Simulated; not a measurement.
## Zone-centre modes in BrCl

All numbers below come from an electronic-structure code, DFT PBE+D3(BJ), scalar-relativistic, plane waves, PAW. Settings: plane waves to 420 eV, k-mesh 8×4×4 (Γ-centred), Gaussian smearing 0.05 eV. No spin polarisation.

Zero of the scan (relaxed at this level; it needn't be the usual structure):

```
Br Cl
1.0
     4.04338    0.00000    0.00000
     0.00000    7.00335    0.00000
     0.00000    0.00000    9.26199
Br Cl
4 4
Direct
  0.00000 0.33333 0.06999
  0.50000 0.83333 0.06999
  0.50000 0.16667 0.56999
  0.00000 0.66667 0.56999
  0.00000 0.33333 0.30501
  0.50000 0.83333 0.30501
  0.50000 0.16667 0.80501
  0.00000 0.66667 0.80501
```

Harmonic modes by finite displacements of 0.02 Å, without the LO–TO term. The cell doubles the primitive one, so its zone centre also holds the primitive cell's point q = (0, 1/2, 0).

Task: At this geometry, is the structure stable against these modes?

Result: No: 7 modes are unstable, the strongest at 41i cm⁻¹.

Task: List the wavenumbers in cm⁻¹.

Result: 41i, 41i, 32i, 31i, 27i, 27i, 27i, 0, 0, 0, 17, 17, 23, 32, 44, 60, 61, 72, 72, 81, 385, 386, 389, 398.

Cost: 1 run of about 4.5 core-minutes, on Arm Neoverse V2 (shared hosts).